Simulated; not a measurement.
Sensitivity of the gradients in LaGe₂Pt₂ to the input

Cell: a computed structure from the Materials Project (it need not be an observed phase), taken as it stands.

```cif
data_LaGe2Pt2
_symmetry_space_group_name_H-M 'P2_1/c'
_symmetry_Int_Tables_number 14
_cell_length_a 9.8500
_cell_length_b 4.4584
_cell_length_c 8.8856
_cell_angle_alpha 90.000
_cell_angle_beta 90.931
_cell_angle_gamma 90.000
loop_
_atom_site_label
_atom_site_type_symbol
_atom_site_symmetry_multiplicity
_atom_site_Wyckoff_symbol
_atom_site_fract_x
_atom_site_fract_y
_atom_site_fract_z
La La 4 e 0.7566 0.7454 0.8717
Ge5 Ge 4 e 0.0005 0.7581 0.1254
Ge6 Ge 4 e 0.6208 0.1967 0.6099
Pt13 Pt 4 e 0.4999 0.6817 0.6408
Pt14 Pt 4 e 0.8769 0.2572 0.1227
```

One atom of each set is listed.

Reference run. Method: Kohn–Sham DFT, PBE, plane waves and PAW, scalar-relativistic, 420 eV cutoff, Γ-centred 4×8×4 k-points, Fermi–Dirac smearing 0.05 eV.

**Question.** The input is changed as follows: `scf.occupations.width`: 0.05 → not typed; `scf.occupations.method`: fermi_dirac → tetrahedron_uncorrected; `scf.lower_state_search`: not typed → off. What happens to V_zz (10²¹ V/m²) and η?

**Answer.** 

| site | V_zz reference | η reference | V_zz changed | η changed |
| --- | --- | --- | --- | --- |
| La | -3.24 | 0.62 | -3.27 | 0.64 |
| Ge5 | -7.29 | 0.20 | -7.15 | 0.20 |
| Ge6 | 3.38 | 0.76 | 3.38 | 0.72 |
| Pt13 | 9.20 | 0.22 | 10.15 | 0.26 |
| Pt14 | 1.93 | 0.33 | 1.42 | 0.21 |

The largest change of V_zz is on Pt13, from 9.20 to 10.15. In per cent, |V_zz| changes by +1 on La, -2 to 0 on Ge, +10 on Pt (all sites that start above 2). SCF iterations: 9 and 9. New warnings: band table not solved further.

On the reference run: With no gap above 0.1 eV, as in a metal, the gradients can converge slowly in k. Spin–orbit coupling is left out, which by the program's warning shifts gradients at and beside heavy atoms such as Pt by some per cent, and by up to a factor of two.

Run times: of two timed runs behind this (inputs of 20 atoms), the shorter took 42 s of wall time and the longer 57 s, on 4 threads of Intel Xeon 6975P-C (Granite Rapids). Launch command: `dft run input.yaml --threads 4 --pin off --max-ram 10240MiB --backend cpu --events-out ev --progress --plain --runs-dir out`. The hosts were shared, and the program was a development build.
